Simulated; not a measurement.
# Vibrations of Sr$_{2}$HN (R-3m) by finite displacements

```
Sr H N
1.0
     1.88307    1.08719    6.24332
    -1.88307    1.08719    6.24332
     0.00000   -2.17438    6.24332
Sr H N
2 1 1
Cartesian
  0.0000 0.0000 14.2528
  0.0000 0.0000 4.4772
  0.0000 0.0000 0.0000
  0.0000 0.0000 9.3650
```

Unless marked otherwise, the numbers come from PBEsol, all-electron LAPW, scalar-relativistic. k mesh 6×6×6, fixed occupations, basis error target 1 meV/atom. The cell was relaxed by PAW under this functional. The structure is one entry of a database and needn't be the stable phase.

Atoms are displaced by 0.01 Å in the primitive cell, which gives the zone-centre modes alone. Negative values stand for unstable modes. The zone centre has no LO-TO term.

Task: Is the structure dynamically stable at these wave vectors?

Result: Yes, no mode is unstable there; wave vectors off this mesh aren't tested.

Task: How do the optical zone-centre modes decompose, and which are active?

Result: Point group -3m: Γ_opt = Eg + A1g + 2Eu + 2A2u.

```tsv
label	cm⁻¹	activity	mostly
Eg	107.0	Raman	Sr (100 %)
A1g	200.8	Raman	Sr (100 %)
Eu	243.8	IR	N (89 %)
A2u	350.0	IR	N (83 %)
Eu	499.4	IR	H (96 %)
A2u	698.8	IR	H (91 %)
```

Task: How well do frozen-core PAW files reproduce these all-electron values?

Result: With a cutoff of 420 eV and displacements of 0.0025 Å, the r.m.s. difference over the modes is 0.4 cm⁻¹; the largest difference is 243.2 (PAW) against 243.8 cm⁻¹ (LAPW).

Task: The cell is scaled evenly to 74.389 and 78.990 Å³ (from 76.690), with free atoms relaxed and the shape held, so these aren't the values under hydrostatic pressure. What are the mode Grüneisen parameters γ = −d ln ω/d ln V?

Result: For the highest mode, 735.0 cm⁻¹ in the small cell and 664.4 in the large one give γ ≈ 1.68. From the change of the dynamical matrix on each mode:

```json
{"point": "Gamma", "cm⁻¹": "107.0", "γ": "0.99"}
{"point": "Gamma", "cm⁻¹": "200.8", "γ": "0.77"}
{"point": "Gamma", "cm⁻¹": "243.8", "γ": "1.40"}
{"point": "Gamma", "cm⁻¹": "350.0", "γ": "1.46"}
{"point": "Gamma", "cm⁻¹": "499.4", "γ": "2.47"}
{"point": "Gamma", "cm⁻¹": "698.8", "γ": "1.68"}
```

Task: Linear response on PAW files adds the field. What are the dielectric tensor, the Born charges and the LO shift?

Result: ε∞ = (5.90, 5.90, 5.62) along x, y, z with local fields. Born charges (xx, yy, zz): Sr1 (2.39, 2.39, 1.88); Sr2 (2.39, 2.39, 1.88); H3 (-1.15, -1.15, -1.35); N4 (-3.63, -3.63, -2.41). For q along x the macroscopic field gives longitudinal modes at 381.4 (from 243.2), 648.7 (from 499.0) cm⁻¹. For q along z the macroscopic field gives longitudinal modes at 457.8 (from 349.6), 814.5 (from 698.6) cm⁻¹. Without the field the optical modes lie at 106.9 (Eg), 200.7 (A1g), 243.2 (Eu), 349.6 (A2u), 499.0 (Eu), 698.6 (A2u) cm⁻¹. With the ions free to follow the field, the program's ε₀ is (24.50, 24.50, 13.11).

Keep in mind: zone-boundary modes aren't tested; the frozen-core PAW files of the compared runs were fitted under PBE, their cores solved anew for this functional; semilocal gaps are low, and ε∞ tends to come out large.

Time and hardware: 3 of the runs behind this (PBEsol phonon) took 30 s to 2.9 min of wall time each, on one thread of Intel Xeon Platinum 8375C (Ice Lake). Launch command: `dft run input.yaml --threads 1 --pin off --max-ram 3072MiB --backend cpu --events-out ev --progress --plain --runs-dir out`. The hosts were shared, so the times are rough. The program was a development build.
